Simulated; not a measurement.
Put Al₃Pt₂ in P-6m2 (No. 187): Al on 2h and 1c; Pt on 1b and 1e.

The calculation used an electronic-structure code, DFT PBE, scalar-relativistic, plane waves, PAW. Cutoff 420 eV, Γ-centred mesh, Gaussian smearing, no spin polarisation.

The zero of energy is the elements' standard structures at the same level; no fitted shifts are applied.

Question: Give the relaxed lattice parameters and positions.

Answer:

Space group P-6m2 (No. 187). a = 3.961 Å, b = 3.961 Å, c = 7.913 Å, α = 90.00°, β = 90.00°, γ = 120.00°
| atom | site | symmetry | x | y | z |
| --- | --- | --- | --- | --- | --- |
| Al | 2h | 3m. | 0.3333 | 0.6667 | 0.6656 |
| Al | 1c | -6m2 | 0.3333 | 0.6667 | 0.0000 |
| Pt | 1b | -6m2 | 0.0000 | 0.0000 | 0.5000 |
| Pt | 1e | -6m2 | 0.6667 | 0.3333 | 0.0000 |

Around Al on a site of symmetry 3m lie 2 Al at 2.62–2.65 Å and 3 Pt at 2.64 Å; Al on a site of symmetry -6m2 is surrounded by 3 Pt at 2.29 Å and 2 Al at 2.65 Å; around Pt on its first site lie 6 Al at 2.64 Å; around Pt on its second site lie 3 Al at 2.29 Å. Another local minimum with the same sites may exist.

Question: Where does its energy lie, and is it a metal?

Answer: The energy over the elements is −0.06 eV/atom. The gap on the 12×12×6 mesh of the 5-atom cell is 0 eV (a metal).

The last run used Gaussian smearing of 0.10 eV. These runs have no spin–orbit coupling, which can matter for Pt. Symmetry constrained the relaxation, so the result can be a saddle point. Another cell of Al3Pt2 relaxed alike, in P-3m1 (a Materials Project cell), lies 0.93 eV/atom lower, so this cell isn't the stable form at this level.

Wall-clock times with 5 atoms in the input, where recorded: PBE single point, 3.3 s; PBE cell relaxation (3 runs), 33 to 72 s each. They ran on one thread of Arm Neoverse V2. Launch command: `dft run input.yaml --threads 1 --pin off --max-ram 2560MiB --backend cpu --events-out ev --progress --plain --runs-dir out`. This isn't a like-for-like benchmark. The hosts were shared, so the times are rough. The program was a development build.
